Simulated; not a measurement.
**GaP (F-43m), random displacements**

Method: DFT r2SCAN, scalar-relativistic, plane waves, PAW. Cutoff 500 eV, Γ-centred 6×6×6 k-points, Gaussian smearing of 0.05 eV. No spin polarisation. Energies are free energies at this smearing, counted from the undisturbed cell; pressure is positive in compression.

Zero of the scan (as given, not relaxed at this level):

```
Ga P
1.0
     5.45050    0.00000    0.00000
     0.00000   -5.45050    0.00000
     0.00000    0.00000   -5.45050
Ga P
4 4
Direct
  0.00000 0.50000 0.50000
  0.50000 0.00000 0.50000
  0.50000 0.50000 0.00000
  0.00000 0.00000 0.00000
  0.75000 0.75000 0.75000
  0.25000 0.25000 0.75000
  0.25000 0.75000 0.25000
  0.75000 0.25000 0.25000
```

The atoms are displaced (Å, in the unstrained cell):

```csv
atom,ux,uy,uz
Ga1,-0.085,0.100,0.413
Ga2,-0.439,0.198,-0.048
Ga3,-0.219,0.074,-0.131
Ga4,-0.101,-0.081,-0.196
P5,0.237,-0.217,-0.205
P6,-0.086,-0.547,-0.077
P7,0.437,0.616,0.298
P8,0.255,-0.144,-0.054
```

Strain (Voigt, engineering shear): (0.0175, 0.0341, -0.0011, -0.0683, 0.0299, -0.0357).

Q: What are the energy change, the stress and the forces?

A: ΔE = 3041.6 meV/atom; stress (xx, yy, zz, yz, xz, xy; compression positive) (31.71, 36.15, 42.58, 42.00, 14.15, 10.69) GPa; gap on the mesh 0.17 eV.
```tsv
atom	Fx (eV/Å)	Fy	Fz
Ga1	9.25	-10.82	-8.55
Ga2	1.16	-0.43	-1.08
Ga3	33.54	30.86	35.18
Ga4	2.81	-0.39	0.55
P5	-2.33	2.52	3.47
P6	-2.69	4.79	4.26
P7	-31.09	-35.70	-39.52
P8	-10.66	9.18	5.68
```

Cost: 1 run of about 1.4 core-minutes, on Oxide Virtual Turin-like Processor (Zen 5) (shared hosts).